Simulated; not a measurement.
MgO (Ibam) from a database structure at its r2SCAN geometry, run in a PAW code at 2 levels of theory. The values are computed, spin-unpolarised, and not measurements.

The r2SCAN input:
```yaml
crystal:
  lattice:
    - [-3.0616139218, 7.2015716342, 2.0796578368]
    - [3.0616139218, -7.2015716342, 2.0796578368]
    - [3.0616139218, 7.2015716342, -2.0796578368]
  atoms:
    - { symbol: Mg, position: [0.9293348292, 0.6661833862, 0.5955182154] }
    - { symbol: Mg, position: [0.0706651708, 0.3338166138, 0.4044817846] }
    - { symbol: Mg, position: [0.5706651708, 0.1661833862, 0.736848557] }
    - { symbol: Mg, position: [0.4293348292, 0.8338166138, 0.263151443] }
    - { symbol: Mg, position: [0.3101516315, 0.33580361, 0.6459552415] }
    - { symbol: Mg, position: [0.6898483685, 0.66419639, 0.3540447585] }
    - { symbol: Mg, position: [0.1898483685, 0.83580361, 0.0256519785] }
    - { symbol: Mg, position: [0.8101516315, 0.16419639, 0.9743480215] }
    - { symbol: O, position: [0.8099189792, 0.8352181589, 0.6451371381] }
    - { symbol: O, position: [0.1900810208, 0.1647818411, 0.3548628619] }
    - { symbol: O, position: [0.6900810208, 0.3352181589, 0.0252991796] }
    - { symbol: O, position: [0.3099189792, 0.6647818411, 0.9747008204] }
    - { symbol: O, position: [0.4293375933, 0.1702250556, 0.5995626489] }
    - { symbol: O, position: [0.5706624067, 0.8297749444, 0.4004373511] }
    - { symbol: O, position: [0.0706624067, 0.6702250556, 0.7408874623] }
    - { symbol: O, position: [0.9293375933, 0.3297749444, 0.2591125377] }
kpoints:
  mp_grid: { grid: [8, 8, 8] }
  band_path:
    path:
      - [0.0, 0.0, 0.0]
      - [0.5, -0.5, 0.5]
      - [0.2951841677, -0.2951841677, 0.7048158323]
      - [-0.2951841677, 0.2951841677, 0.2951841677]
      - [0.2708482311, 0.2708482311, -0.2708482311]
      - [0.7291517689, -0.2708482311, 0.2708482311]
      - [0.0, 0.5, 0.0]
      - [0.25, 0.25, 0.25]
      - [0.5, 0.0, 0.0]
    npoints: 1
hamiltonian:
  xc: r2scan
scf:
  occupations: { method: fixed }
  n_extra_bands: 8
output:
  forces: true
  stress: true
  eigenvalues: true
```

Main results, then, where recorded, the levels near the gap in eV from the Fermi energy (columns number the bands from 0), one row a point of the path (Γ, X, F₀, Σ₀, Λ₀, G₀, R, W, S):
```
Crystal: 16 atoms, lattice volume = 183.413 Å³
Symmetry: 8 space group operations
Space group: Ibam (ITA 72)
```
```
Basis set: ecut = 500 eV, 4679 PW (Γ), FFT grids on a1+a2, a2+a3, a3
k-points: 95 of 512
SCF converged after 8 iterations
Free energy (F): -19984.992599 eV
Fermi energy:    5.320656 eV
--- Forces (eV/Å), atoms counted from 1 ---
  atom   1  Mg    -0.00006    -0.00266      0.00000
  atom   2  Mg      0.00006      0.00266      0.00000
  atom   3  Mg    -0.00006      0.00266      0.00000
  atom   4  Mg      0.00006    -0.00266      0.00000
  atom   5  Mg      0.00139    -0.00245      0.00000
  atom   6  Mg    -0.00139      0.00245      0.00000
  atom   7  Mg      0.00139      0.00245      0.00000
  atom   8  Mg    -0.00139    -0.00245      0.00000
  atom   9  O     -0.00073      0.00132      0.00000
  atom  10  O       0.00073    -0.00132      0.00000
  atom  11  O     -0.00073    -0.00132      0.00000
  atom  12  O       0.00073      0.00132      0.00000
  atom  13  O       0.00093      0.00146      0.00000
  atom  14  O     -0.00093    -0.00146      0.00000
  atom  15  O       0.00093    -0.00146      0.00000
  atom  16  O     -0.00093      0.00146      0.00000
--- Stress (GPa, compression-positive) ---
       -0.001750       0.000000       0.000000
        0.000000       0.002428       0.000000
        0.000000       0.000000       0.002843
  P = ⅓ Tr σ = 0.0012 GPa (0.012 kbar)
```
```tsv
band_59	band_60	band_61	band_62	band_63	band_64	band_65	band_66
-0.762	-0.556	-0.554	-0.547	0.000	3.748	6.977	7.638
-0.755	-0.573	-0.508	-0.412	-0.342	4.844	5.548	7.739
-0.655	-0.587	-0.495	-0.493	-0.429	5.474	6.477	6.601
-0.655	-0.587	-0.495	-0.493	-0.429	5.474	6.477	6.601
-0.610	-0.593	-0.584	-0.493	-0.402	6.447	6.810	7.327
-0.610	-0.593	-0.584	-0.493	-0.402	6.447	6.810	7.327
-0.852	-0.655	-0.655	-0.495	-0.495	6.548	6.548	7.886
-0.820	-0.678	-0.678	-0.497	-0.497	6.550	6.550	7.865
-0.704	-0.526	-0.526	-0.398	-0.398	6.584	6.584	7.852
```

With r2SCAN the gap is 3.75 eV and direct, at Γ.

Problem. In the first input these blocks are replaced (the band path and keys that only write files left aside):
```yaml
kpoints:
  mp_grid: { grid: [4, 4, 4] }
hamiltonian:
  xc: pbe0
```
What comes out?

Solution.
```
Basis set: ecut = 420 eV, 3585 PW (Γ), FFT grids on a1+a2, a2, a2+a3
k-points: 18 of 64
Exchange kernel: α = 0.2500, full range, Wigner–Seitz truncation, v(0) = 17308.1942 eV·Å³, q-mesh 4×4×4
hybrid outer 1: dexx = +4.098e-2 eV, tail = 3.90e-4 eV
hybrid outer 2: dexx = +2.669e-6 eV, tail = 1.54e-7 eV, Δε = 2.98e-3 eV, ΔF = 1.36e-3 eV/Å
hybrid outer 3: dexx = +1.569e-9 eV, tail = 9.98e-10 eV, Δε = 4.12e-5 eV, ΔF = 5.35e-5 eV/Å
hybrid SCF converged: 3 outer / 13 inner (+2 warm-up)
Free energy (F): -19955.351959 eV
Fermi energy:    4.123266 eV
--- Forces (eV/Å), atoms counted from 1 ---
  atom   1  Mg    -0.04625      0.01058      0.00000
  atom   2  Mg      0.04625    -0.01058      0.00000
  atom   3  Mg    -0.04625    -0.01058      0.00000
  atom   4  Mg      0.04625      0.01058      0.00000
  atom   5  Mg    -0.00653    -0.00051      0.00000
  atom   6  Mg      0.00653      0.00051      0.00000
  atom   7  Mg    -0.00653      0.00051      0.00000
  atom   8  Mg      0.00653    -0.00051      0.00000
  atom   9  O       0.00216      0.01765      0.00000
  atom  10  O     -0.00216    -0.01765      0.00000
  atom  11  O       0.00216    -0.01765      0.00000
  atom  12  O     -0.00216      0.01765      0.00000
  atom  13  O       0.01531      0.00230      0.00000
  atom  14  O     -0.01531    -0.00230      0.00000
  atom  15  O       0.01531    -0.00230      0.00000
  atom  16  O     -0.01531      0.00230      0.00000
--- Stress (GPa, compression-positive) ---
        0.067710       0.000000       0.000000
        0.000000      -0.203324       0.000000
        0.000000       0.000000      -0.176626
  P = ⅓ Tr σ = -0.1041 GPa (-1.041 kbar)
```
```tsv
band_59	band_60	band_61	band_62	band_63	band_64	band_65	band_66
-0.789	-0.578	-0.569	-0.554	0.000	5.462	8.816	9.440
-0.789	-0.590	-0.513	-0.439	-0.377	6.635	7.275	9.553
-0.715	-0.599	-0.527	-0.510	-0.442	7.309	8.244	8.362
-0.715	-0.599	-0.527	-0.510	-0.442	7.309	8.244	8.362
-0.628	-0.626	-0.620	-0.527	-0.413	8.285	8.640	9.104
-0.628	-0.626	-0.620	-0.527	-0.413	8.285	8.640	9.104
-0.907	-0.690	-0.690	-0.515	-0.515	8.367	8.367	9.657
-0.869	-0.713	-0.713	-0.517	-0.517	8.369	8.369	9.636
-0.738	-0.563	-0.563	-0.410	-0.410	8.413	8.413	9.642
```
With PBE0 the gap is 5.46 eV and direct, at Γ. The mean stress, -0.1 GPa, is small, and the program warns that its thresholds are loose for a hybrid's stress.

The hybrids run on coarser meshes, which limits their stresses and small splittings of levels.

Totals of different functionals can't be compared.

Wall time of the runs with 16 atoms in the input: r2SCAN single point, 13 s; PBE band structure, 22 s; r2SCAN relaxation, 34 s; PBE relaxation, 41 s; PBE0 single point, 2.3 min. They ran on one NVIDIA H100 GPU, with 2 threads of AMD EPYC 7R13 (Zen 3). This isn't a like-for-like benchmark. The hosts were shared with other jobs. The program was a development build.
